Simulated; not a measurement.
# Si (I4/mmm): further runs, part 2 of 2

## Step 5: Single point, PBE

Input file input.yaml:

```yaml
crystal:
  lattice:
    - [-1.62691493, 1.62691493, 1.32032985]
    - [1.62691493, -1.62691493, 1.32032985]
    - [1.62691493, 1.62691493, -1.32032985]
  atoms:
    - { symbol: Si, position: [0.0, 0.0, 0.0] }
hamiltonian:
  xc: pbe
  pseudopotentials: { kind: paw }
kpoints:
  mp_grid: { grid: [13, 13, 13] }
scf:
  occupations: { method: gaussian, width: 0.029 }
output:
  forces: true
  stress: true
  eigenvalues: true
  write_density: true
  write_potential: true
  elf: true
  volumetric_format: npy
```

Run with:

```
$ dft run input.yaml --threads 2 --pin off --max-ram 5632MiB --backend cpu --events-out ev --progress --plain --runs-dir out
```

Wall time 1.5 s (2 threads of Arm Neoverse N1, shared host); peak memory 0.27 GiB.

It converged, with:

| Item | Value |
| --- | --- |
| Free energy | -635.3118 eV |
| Pressure | 3.4 GPa |
| Band gap on the k mesh | none (metal or under the smearing width) |

Stress tensor (GPa, compression positive):
```
4.86 0.00 0.00
0.00 4.86 0.00
0.00 0.00 0.59
```

Levels at points of the mesh, in eV from the Fermi level:
| k point | band 1 | band 2 | band 3 | band 4 | band 5 |
| --- | --- | --- | --- | --- | --- |
| (0.00, 0.00, 0.00) | -14.73 | 9.58 | 10.19 | 10.19 | 13.00 |

## Step 6: Single point, PBE

input.yaml: that of step 5 with these lines changed.

```diff
@@ -13,3 +13,3 @@
 scf:
-  occupations: { method: gaussian, width: 0.029 }
+  occupations: { method: gaussian, width: 0.03 }
 output:
```

Potentials or basis: built-in PAW.

Run with:

```
$ dft run input.yaml --threads 2 --pin off --max-ram 5632MiB --backend cpu --events-out ev --progress --plain --runs-dir out
```

Standard output:

```text
Warning: RAYON_NUM_THREADS=2 ignored (pool sized by the plan → 2); use --threads N
Engine: dft, aarch64-unknown-linux-gnu
Pseudopotentials: kind: paw
Pseudopotential: Si, paw, valence charge 4, recommended cutoff 420 eV (normal), Si.paw
Functional definition: PBE
  parameter kappa = 0.804
  parameter beta = 0.06672455060314922
  exchange = pbe_x(kappa = kappa, mu = beta*pi^2/3)
  correlation = pbe_c(beta = beta)
Crystal: 1 atoms, lattice volume = 13.979 Å³
Basis set: ecut = 420 eV, 273 PW (Γ), exchange–correlation on 36×36×36 points (8 copies of the dense FFT grid, shifted against one another)
Bands: 6, of which v1, the nominal top of the filled ones, is band 2 counted from 1 (1 counted from 0)
Symmetry: 16 space group operations
Space group: I4/mmm (ITA 139), of the structure as read, at distance tolerance 2.4e-5 Å
k-points: 196 of 2197
Non-local potential: Si, projectors of the file, l = 0: 2, l = 1: 2, l = 2: 2
PAW form: soft (Blöchl's): semilocal exchange-correlation on the pseudo side does not see the compensation charge
PAW one-centre angular grid: Si, 110 points (default); XC on 64 Gauss nodes
Initial density: superposition of atomic densities (neutral atoms: chi_scale 0, normalization atom), corrected by the library's trained network
Initial wavefunctions: pseudopotential atomic-orbital guess
Functional: x = pbe(κ = 0.804, μ = 0.2195149727645171), c = pbe(β = 0.06672455060314922)
SCF iter   1: F=—  HF=-635.311684 eV  |F-HF|=—  |Δ(HF+E_count)|=         —  Δρ=1.67e-3  dr2=1.96e-4  ethr=1.77e-3  ⟨swp⟩=5.7  Hψ=11265  notcnv=0
preconditioner: auto → none  [metal: Δε(μ)=0.024 eV  Ē_g=14.073 eV  σ=0.030 eV  W_gap=0.39  n_scr=0 (ndim 8)  ℏωp=19.9 eV  f_vac=0.000  D(μ)=0.98/eV (n_scr^D=12)]
SCF iter   2: F=—  HF=-635.311772 eV  |F-HF|=—  |Δ(HF+E_count)|=   8.80e-5  Δρ=8.45e-4  dr2=4.89e-5  ethr=4.90e-6  ⟨swp⟩=1.9  Hψ=2923  notcnv=0
SCF iter   3: F=—  HF=-635.311809 eV  |F-HF|=—  |Δ(HF+E_count)|=   3.72e-5  Δρ=6.74e-5  dr2=5.69e-7  ethr=1.22e-6  ⟨swp⟩=2.0  Hψ=1490  notcnv=0
iter 4 did not close the SCF: its close was put off for the readings that it lacked (scf_convergence_deferred on its scf_iter line)
SCF iter   4: F=-635.311809 eV  HF=-635.311809 eV  |F-HF|=8.41e-9  |Δ(HF+E_count)|=   2.10e-7  Δρ=2.53e-5  dr2=6.13e-8  ethr=1.42e-8  ⟨swp⟩=1.0  Hψ=1125  notcnv=0
iter 5 did not close the SCF: its close was put off for the readings that it lacked (scf_convergence_deferred on its scf_iter line)
SCF iter   5: F=-635.311809 eV  HF=-635.311809 eV  |F-HF|=2.54e-10  |Δ(HF+E_count)|=   3.52e-9  Δρ=2.17e-6  dr2=5.70e-10  ethr=1.53e-9  ⟨swp⟩=2.0  Hψ=1505  notcnv=0
SCF iter   6: F=-635.311809 eV  HF=-635.311809 eV  |F-HF|=6.82e-12  |Δ(HF+E_count)|=  3.78e-10  Δρ=3.79e-7  dr2=1.66e-11  ethr=1.43e-11  ⟨swp⟩=4.3  Hψ=4596  notcnv=0
SCF 1 converged in 6 iterations: F = -635.311809 eV  dr2 = 1.66e-11
SCF converged after 6 iterations
Free energy (F): -635.311809 eV
Harris-Foulkes:  -635.311809 eV  (|F-HF|=6.82e-12)
Internal energy: -635.311363 eV  (E = F + TS)
E sigma→0 (E₀):  -635.311586 eV
Entropy (-TS):   -0.000446 eV (-0.446 meV/atom)
Fermi energy:    11.138274 eV
--- Per-component energies (eV) ---
  E_band       = 21.352169
  E_kinetic    = 41.900324
  E_local      = 3.412696  (includes V_loc(G=0)·N_el)
  E_nonlocal   = 25.354764
  E_hartree    = 0.472489
  E_xc         = -56.342666
  E_vxc        = -48.277535  (∫ρ·V_xc dr)
  E_paw        = -512.238042  (= ΣΔE_a)
  E_vpaw       = -1.983066  (= ΣTr[D̂ρ^β])
  E_aug_tail   = 0.000007  (compensation charges beyond the density's cutoff)
  E_ewald      = -137.870934
  E_smearing   = -0.000446  (= −TS)
  E_closure    = 0.000000  (closes the sum)
  Σ components = -635.311809   (vs F -635.311809, Δ=0.00e0)
--- Forces (eV/Å), atoms counted from 1 ---
  atom   1  Si     0.00000000    -0.00000000    -0.00000000
  max |Σ_I F_I| component: 9.86e-32 eV/Å
--- Stress (GPa, compression-positive) ---
        4.855658      -0.000000      -0.000000
       -0.000000       4.855658       0.000000
       -0.000000       0.000000       0.608558
  P = ⅓ Tr σ = 3.4400 GPa (34.400 kbar)
--- Band table (eV; the first three rows and the last of 196) ---
  k-point 0: bands = ["-3.5879", "20.7200", "21.3297", "21.3297", "24.1403", "25.1063"]
  k-point 1: bands = ["-3.4261", "18.1554", "21.4281", "22.6515", "24.0628", "24.8487"]
  k-point 2: bands = ["-2.9416", "15.0458", "21.7078", "22.8191", "23.1473", "25.1599"]
  k-point 195: bands = ["7.5250", "8.8265", "10.4776", "12.9783", "15.4156", "17.8139"]
```

It took 1.5 s on 2 threads of Arm Neoverse N1, shared host; peak memory 0.27 GiB.

What came out:

| Item | Value |
| --- | --- |
| Free energy | -635.3118 eV |
| Pressure | 3.4 GPa |
| Band gap on the k mesh | none (metal or under the smearing width) |

## Step 7: The runs side by side

| task | level | cell | smearing | gap on the mesh (eV) | pressure (GPa) | relaxed volume (Å³/atom) |
| --- | --- | --- | --- | --- | --- | --- |
| relaxation of cell and atoms | revPBE+D4 | relaxed | fermi-dirac 0.05 eV | none | 0.0 | 13.41 |
| relaxation of cell and atoms | BLYP+D3(BJ) | relaxed | fermi-dirac 0.05 eV | none | 0.0 | 14.11 |
| relaxation of cell and atoms | BLYP+D4 | relaxed | fermi-dirac 0.05 eV | none | 0.0 | 14.40 |
| single point | PBE | as given | gaussian 0.029 eV | none | 3.4 | - |
| single point | PBE | as given | gaussian 0.03 eV | none | 3.4 | - |

Alike in all rows: potentials or basis built-in PAW; no spin polarisation; k mesh 13 × 13 × 13; cutoff (eV) 420.

Caveats: the plane-wave basis is chosen anew once the cell has moved, so the energies of steps on either side of that aren't comparable (some runs); pairwise dispersion overbinds metals, which lowers pressure and volume (some runs); the PAW data sets come from PBE, with cores solved anew for the run's functional, which leaves a small shift of forces and pressure (some runs).

Absolute energies hang on the potentials; compare differences alone.
